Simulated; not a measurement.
## TiAu (P4/nmm), stationary points along a deformation path

Computed with an electronic-structure code, DFT PBE, scalar-relativistic, plane waves, PAW. Cutoff 420 eV, Γ-centred 16×16×10 k-points, Gaussian smearing of 0.15 eV. Spin–orbit coupling is left out, which can shift energies with elements as heavy as these. No spin polarisation. Energies are free energies at this smearing, counted from the undisturbed cell; pressure is positive in compression.

Reference structure (relaxed at this level; it needn't be the usual structure):

```xyz
4
Lattice="3.3495 0.0000 0.0000 0.0000 3.3495 0.0000 0.0000 0.0000 6.1165" Properties=species:S:1:pos:R:3 pbc="T T T"
Ti    0.0000    1.6747    5.2922
Ti    1.6747    0.0000    0.8243
Au    0.0000    1.6747    2.1984
Au    1.6747    0.0000    3.9181
```

At fixed volume and fractional coordinates, lengths along (0.000, 0.000, 1.000) are scaled against those across it; ρ is that ratio over its starting value. V = 17.155 Å³/atom. Δσ is the stress along the axis less the mean stress across it (compression positive).

| ρ | ΔE (meV/atom) | Δσ (GPa) | space group |
| --- | --- | --- | --- |
| 0.850 | 106.5 | 20.19 | P4/nmm |
| 0.920 | 24.8 | 9.00 | P4/nmm |
| 0.960 | 5.4 | 3.91 | P4/nmm |
| 1.000 | 0.0 | -0.06 | P4/nmm |
| 1.050 | 6.7 | -3.58 | P4/nmm |
| 1.100 | 22.4 | -5.68 | P4/nmm |
| 1.200 | 64.2 | -7.40 | P4/nmm |

**Question.** How does the stress give the slope of the energy, and where is the energy stationary?

**Answer.** Along the path d ln(length) is 2/3 d ln ρ on the axis and −1/3 d ln ρ across it, so dE/d ln ρ = −(2/3) V Δσ: the energy falls with ρ where Δσ is positive. Δσ vanishes or changes sign between ρ = 0.960 and 1.000, a minimum (near 1.00 by linear interpolation). Pairs of stationary points between two samples would go unseen, and could change a minimum read from distant neighbours into a maximum.

**Question.** Integrate that slope from ρ = 1 to 1.200 by the trapezoid rule.

**Answer.** With V/N in Å³ and 1 eV/Å³ = 160.2 GPa the slopes at ρ = 1.000, 1.050, 1.100, 1.200 are 4, 255, 405, 528 meV/atom per unit of ln ρ. The steps add 6.3 + 15.4 + 40.6 = 62.3 meV/atom, against 64.2 from the energies; the trapezoid rule misses the curvature of the slope within each step.

Forces appear on the atoms along this scan, and letting them relax would lower the energy and soften the response. In a metal these slopes depend on the k mesh and the smearing.

Cost: 7 runs of about 3.5 core-minutes in all, on Arm Neoverse V1 (shared hosts).